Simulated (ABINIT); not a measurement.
# SiC (Moissanite 3C) (F-43m) in ABINIT: single point with PBE0

Aim: the single point of SiC (Moissanite 3C) with PBE0.

Everything below comes from runs of ABINIT 10.8.3 (patched build). Logs are shortened: lines on timing, memory, paths and dates and some standing lists are left out, and cuts for length are marked. The log counts tension as positive stress, the text compression.

### Step 1. Starting point

It takes space group F-43m (No. 216, cubic). The conventional cell has a = 4.358 Å, b = 4.358 Å, c = 4.358 Å, α = 90.00°, β = 90.00°, γ = 90.00°. Around Si (site symmetry -43m) lie 4 C at 1.89 Å. Around C (site symmetry -43m) lie 4 Si at 1.89 Å.

### Step 2. Single point, PBE0

The input, run.abi:

```
# Pseudopotentials
pp_dirpath "./"
pseudos "Si_ONCV_PBE-1.2.upf, C_ONCV_PBE-1.2.upf"

# Structure
acell 3*1.0 Angstrom
rprim
     0.0000000000     2.1790000000     2.1790000000
     2.1790000000     0.0000000000     2.1790000000
     2.1790000000     2.1790000000     0.0000000000
ntypat 2
znucl 14 6
natom 2
typat 1 2
xred
     0.0000000000     0.0000000000     0.0000000000
     0.7500000000     0.7500000000     0.7500000000

# Plane-wave basis
ecut 816.341587 eV

# k points
kptopt 1
ngkpt 8 8 8
nshiftk 1
shiftk 0.0 0.0 0.0

# Exchange and correlation
ixc 41

# Bands and occupations
nband 6
occopt 1

# SCF cycle
nstep 60
diemac 6.0
toldfe 1.0e-7

# Output
iomode 3
prtwf 0
prteig 0
prtebands 0
enunit 2
prtden 1
prtvha 1
prtvclmb 1
prtpot 1
prtelf 1
```

Potentials or basis: SG15 NC PBE v1.2.

Launch:

```
$ mpirun --bind-to none -np 8 abinit run.abi > log 2>&1
```

run.abo:

```text
.Version 10.8.3 of ABINIT
 Symmetries : space group F-4 3 m (#216); Bravais cF (face-center cubic)
================================================================================
 Values of the parameters that define the memory need of the present run
     intxc =       0    ionmov =       0      iscf =       7    lmnmax =       4
     lnmax =       4     mgfft =      30  mpssoang =       2    mqgrid =    3001
     natom =       2  nloc_mem =       1    nspden =       1   nspinor =       1
    nsppol =       1      nsym =      24    n1xccc =       0    ntypat =       2
    occopt =       1   xclevel =       2
       mpw =        1108          nfft =       27000          nkpt =          29
================================================================================
================================================================================

--------------------------------------------------------------------------------
------------- Echo of variables that govern the present computation ------------
--------------------------------------------------------------------------------
 -outvars: echo values of preprocessed input variables --------
            acell      1.8897261259E+00  1.8897261259E+00  1.8897261259E+00 Bohr
              amu      2.80855000E+01  1.20110000E+01
           diemac      6.00000000E+00
             ecut      3.00000000E+01 Hartree
           enunit           2
              ixc          41
                       outvar_i_n : Printing only first  50 k-points.
         kptrlatt        8    0    0      0    8    0      0    0    8
          kptrlen      4.65866071E+01
            natom           2
            nband           6
          nbandhf           4
            ngfft          30      30      30
             nkpt          29
           nkpthf         512
            nstep          60
             nsym          24
           ntypat           2
        prtebands           0
           prteig           0
           prtelf           1
           prtpot           1
         prtvclmb           1
           prtvha           1
            prtwf           0
            rprim      0.0000000000E+00  2.1790000000E+00  2.1790000000E+00
                       2.1790000000E+00  0.0000000000E+00  2.1790000000E+00
                       2.1790000000E+00  2.1790000000E+00  0.0000000000E+00
          spgroup         216
           toldfe      1.00000000E-07 Hartree
            typat      1  2
          usefock           1
           xangst      0.0000000000E+00  0.0000000000E+00  0.0000000000E+00
                       3.2685000000E+00  3.2685000000E+00  3.2685000000E+00
            xcart      0.0000000000E+00  0.0000000000E+00  0.0000000000E+00
                       6.1765698425E+00  6.1765698425E+00  6.1765698425E+00
             xred      0.0000000000E+00  0.0000000000E+00  0.0000000000E+00
                       7.5000000000E-01  7.5000000000E-01  7.5000000000E-01
            znucl       14.00000    6.00000

================================================================================

 chkinp: Checking input parameters for consistency.

================================================================================
== DATASET  1 ==================================================================

--- !DatasetInfo
iteration_state: {dtset: 1, }
dimensions: {natom: 2, nkpt: 29, mband: 6, nsppol: 1, nspinor: 1, nspden: 1, mpw: 1108, }
cutoff_energies: {ecut:  30.0, pawecutdg:  -1.0, }
electrons: {nelect:   8.00000000E+00, charge:   0.00000000E+00, occopt:   1.00000000E+00, tsmear:   1.00000000E-02, }
meta: {optdriver: 0, ionmov: 0, optcell: 0, iscf: 7, paral_kgb: 0, }
...

 Exchange-correlation functional for the present dataset will be:
  PBE0 with alpha=0.25

 Real(R)+Recip(G) space primitive vectors, cartesian coordinates (Bohr,Bohr^-1):
 R(1)=  0.0000000  4.1177132  4.1177132  G(1)= -0.1214266  0.1214266  0.1214266
 R(2)=  4.1177132  0.0000000  4.1177132  G(2)=  0.1214266 -0.1214266  0.1214266
 R(3)=  4.1177132  4.1177132  0.0000000  G(3)=  0.1214266  0.1214266 -0.1214266
 Unit cell volume ucvol=  1.3963629E+02 bohr^3
 Angles (23,13,12)=  6.00000000E+01  6.00000000E+01  6.00000000E+01 degrees

 getcut: wavevector=  0.0000  0.0000  0.0000  ngfft=  30  30  30
         ecut(hartree)=     30.000   => boxcut(ratio)=   2.09173

--- Pseudopotential description ------------------------------------------------
- pspini: atom type   1  psp file is ./Si_ONCV_PBE-1.2.upf
12 -101130 1 -1 602                           pspcod,pspxc,lmax,lloc,mmax
     nproj     2     2

- pspini: atom type   2  psp file is ./C_ONCV_PBE-1.2.upf
12 -101130 1 -1 602                           pspcod,pspxc,lmax,lloc,mmax
     nproj     2     2

  -1.74889687E+01                                ecore*ucvol(ha*bohr**3)
--------------------------------------------------------------------------------

================================================================================

--- !BeginCycle
iteration_state: {dtset: 1, }
solver: {iscf: 7, nstep: 60, nline: 4, wfoptalg: 0, }
tolerances: {toldfe: 1.00E-07, }
...

     iter   Etot(hartree)      deltaE(h)  residm     vres2
 ETOT  1  -8.6953804193930    -8.695E+00 2.246E-02 1.555E+02
 ETOT  2  -9.6583332874794    -9.630E-01 3.522E-04 3.774E+00
 ETOT  3  -9.6620391643137    -3.706E-03 9.420E-04 1.635E-01
 ETOT  4  -9.6620756948369    -3.653E-05 8.394E-04 9.448E-02
 ETOT  5  -9.6621047001143    -2.901E-05 1.430E-03 5.331E-03
 ETOT  6  -9.6621073703111    -2.670E-06 1.340E-03 1.505E-03
 ETOT  7  -9.6621080849518    -7.146E-07 6.689E-04 2.399E-05
 ETOT  8  -9.6621080914642    -6.512E-09 2.382E-04 1.628E-05
 ETOT  9  -9.6621080951501    -3.686E-09 2.174E-04 2.065E-06

 At SCF step    9, etot is converged :
  for the second time, diff in etot=  3.686E-09 < toldfe=  1.000E-07

 Compute ELF
--------------------------------------------------------------------------------

 Compute kinetic energy density

 Compute gradient of the electron density
 Electron Localization Function (ELF) [min:0;max:1]
)     Maximum=    9.3754E-01  at reduced coord.    0.8667    0.8667    0.9000
)     Minimum=    5.6992E-07  at reduced coord.    0.0000    0.0000    0.0000
   Integrated=    5.9432E+01

--------------------------------------------------------------------------------
 End of ELF section

 Cartesian components of stress tensor (hartree/bohr^3)
  sigma(1 1)=  7.41535180E-05  sigma(3 2)=  0.00000000E+00
  sigma(2 2)=  7.41535180E-05  sigma(3 1)=  0.00000000E+00
  sigma(3 3)=  7.41535180E-05  sigma(2 1)=  0.00000000E+00

--- !ResultsGS
iteration_state: {dtset: 1, }
comment   : Summary of ground state results
lattice_vectors:
- [  0.0000000,   4.1177132,   4.1177132, ]
- [  4.1177132,   0.0000000,   4.1177132, ]
- [  4.1177132,   4.1177132,   0.0000000, ]
lattice_lengths: [   5.82333,    5.82333,    5.82333, ]
lattice_angles: [ 60.000,  60.000,  60.000, ] # degrees, (23, 13, 12)
lattice_volume:   1.3963629E+02
convergence: {deltae: -3.686E-09, res2:  2.065E-06, residm:  2.174E-04, diffor: null, }
etotal    :  -9.66210810E+00
entropy   :   0.00000000E+00
fermie    :   3.26840059E-01
cartesian_stress_tensor: # hartree/bohr^3
- [  7.41535180E-05,   0.00000000E+00,   0.00000000E+00, ]
- [  0.00000000E+00,   7.41535180E-05,   0.00000000E+00, ]
- [  0.00000000E+00,   0.00000000E+00,   7.41535180E-05, ]
pressure_GPa:  -2.1817E+00
xred      :
- [  0.0000E+00,   0.0000E+00,   0.0000E+00, Si]
- [  7.5000E-01,   7.5000E-01,   7.5000E-01,  C]
cartesian_forces: # hartree/bohr
- [ -8.17397022E-30,  -8.17397022E-30,   2.45219107E-29, ]
- [  8.17397022E-30,   8.17397022E-30,  -2.45219107E-29, ]
force_length_stats: {min:   2.71099923E-29, max:   2.71099923E-29, mean:   2.71099923E-29, }
...

 Integrated electronic density in atomic spheres:
 ------------------------------------------------
 Atom  Sphere_radius  Integrated_density
    1        2.00000          1.95930640
    2        2.00000          4.26978938
================================================================================

 ----iterations are completed or convergence reached----

 Mean square residual over all n,k,spin=   19.531E-07; max=  21.743E-05
 reduced coordinates (array xred) for    2 atoms
       0.000000000000      0.000000000000      0.000000000000
       0.750000000000      0.750000000000      0.750000000000
 rms dE/dt=  6.7316E-29; max dE/dt=  6.7316E-29; dE/dt below (all hartree)
    1      -0.000000000000     -0.000000000000      0.000000000000
    2       0.000000000000      0.000000000000     -0.000000000000

 cartesian coordinates (angstrom) at end:
    1      0.00000000000000     0.00000000000000     0.00000000000000
    2      3.26850000000000     3.26850000000000     3.26850000000000

 cartesian forces (hartree/bohr) at end:
    1     -0.00000000000000    -0.00000000000000     0.00000000000000
    2      0.00000000000000     0.00000000000000    -0.00000000000000
 frms,max,avg= 1.5651961E-29 2.4521911E-29   0.000E+00  0.000E+00  0.000E+00 h/b

 cartesian forces (eV/Angstrom) at end:
    1     -0.00000000000000    -0.00000000000000     0.00000000000000
    2      0.00000000000000     0.00000000000000    -0.00000000000000
 frms,max,avg= 8.0485621E-28 1.2609673E-27   0.000E+00  0.000E+00  0.000E+00 e/A
 length scales=  1.889726125908  1.889726125908  1.889726125908 bohr
              =  1.000000000000  1.000000000000  1.000000000000 angstroms
 Fermi (or HOMO) energy (hartree) =   0.32684   Average Vxc (hartree)=  -0.31655
 Eigenvalues (hartree) for nkpt=  29  k points:
 kpt#   1, nband=  6, wtk=  0.00195, kpt=  0.0000  0.0000  0.0000 (reduced coord)
  -0.29799    0.32684    0.32684    0.32684    0.63070    0.67028
 prteigrs : prtvol=0 or 1, do not print more k-points.

 Fermi (or HOMO) energy (eV) =   8.89377   Average Vxc (eV)=  -8.61369
 Eigenvalues (   eV  ) for nkpt=  29  k points:
 kpt#   1, nband=  6, wtk=  0.00195, kpt=  0.0000  0.0000  0.0000 (reduced coord)
  -8.10860    8.89377    8.89377    8.89377   17.16220   18.23923
 prteigrs : prtvol=0 or 1, do not print more k-points.

--- !EnergyTerms
iteration_state     : {dtset: 1, }
comment             : Components of total free energy in Hartree
kinetic             :  5.86135619375338E+00
hartree             :  1.17292846405312E+00
xc                  : -2.36809125409540E+00
Ewald energy        : -1.04656108775139E+01
psp_core            : -1.25246590738162E-01
local_psp           : -4.06176827653080E+00
non_local_psp+x     :  3.24324245921695E-01
total_energy        : -9.66210809515005E+00
...

--- !EnergyTermsDC
iteration_state     : {dtset: 1, }
comment             : '"Double-counting" decomposition of free energy'
band_energy         :  7.04471786471583E-01
Ewald energy        : -1.04656108775139E+01
psp_core            : -1.25246590738162E-01
xc_dc               :  2.24225654717866E-01
total_energy_dc     : -9.66216002706259E+00
...

 Cartesian components of stress tensor (hartree/bohr^3)
  sigma(1 1)=  7.41535180E-05  sigma(3 2)=  0.00000000E+00
  sigma(2 2)=  7.41535180E-05  sigma(3 1)=  0.00000000E+00
  sigma(3 3)=  7.41535180E-05  sigma(2 1)=  0.00000000E+00

-Cartesian components of stress tensor (GPa)         [Pressure= -2.1817E+00 GPa]
- sigma(1 1)=  2.18167182E+00  sigma(3 2)=  0.00000000E+00
- sigma(2 2)=  2.18167182E+00  sigma(3 1)=  0.00000000E+00
- sigma(3 3)=  2.18167182E+00  sigma(2 1)=  0.00000000E+00

== END DATASET(S) ==============================================================
================================================================================

 -outvars: echo values of variables after computation  --------
            acell      1.8897261259E+00  1.8897261259E+00  1.8897261259E+00 Bohr
           etotal     -9.6621080952E+00
            fcart     -8.1739702167E-30 -8.1739702167E-30  2.4521910650E-29
                       8.1739702167E-30  8.1739702167E-30 -2.4521910650E-29
            rprim      0.0000000000E+00  2.1790000000E+00  2.1790000000E+00
                       2.1790000000E+00  0.0000000000E+00  2.1790000000E+00
                       2.1790000000E+00  2.1790000000E+00  0.0000000000E+00
           strten      7.4153517954E-05  7.4153517954E-05  7.4153517954E-05
                       0.0000000000E+00  0.0000000000E+00  0.0000000000E+00
           xangst      0.0000000000E+00  0.0000000000E+00  0.0000000000E+00
                       3.2685000000E+00  3.2685000000E+00  3.2685000000E+00
             xred      0.0000000000E+00  0.0000000000E+00  0.0000000000E+00
                       7.5000000000E-01  7.5000000000E-01  7.5000000000E-01
 Calculation completed.
```

Wall time 20 min (8 MPI ranks of Arm Neoverse V1, shared host); peak memory 0.88 GiB.

Results:

- Free energy: -262.9194 eV
- Band gap on the k mesh: 2.96 eV, indirect (least direct gap 6.44 eV)
- Valence electrons inside the program's atomic spheres: Si 1.96; C 4.27

Levels at points of the mesh, in eV from the valence-band top:
```tsv
k point	band 1	band 2	band 3	band 4	band 5	band 6
(0.00, 0.00, 0.00)	-17.00	0.00	0.00	0.00	8.27	9.35
(0.50, 0.00, 0.00)	-13.16	-9.37	-1.15	-1.15	7.37	9.23
(0.50, 0.50, 0.00)	-11.61	-8.55	-3.48	-3.48	2.96	6.11
```

Caveat: the cutoff is too short for stress, so the log's stress isn't used; the potentials were made for another functional, which shifts forces and pressure.
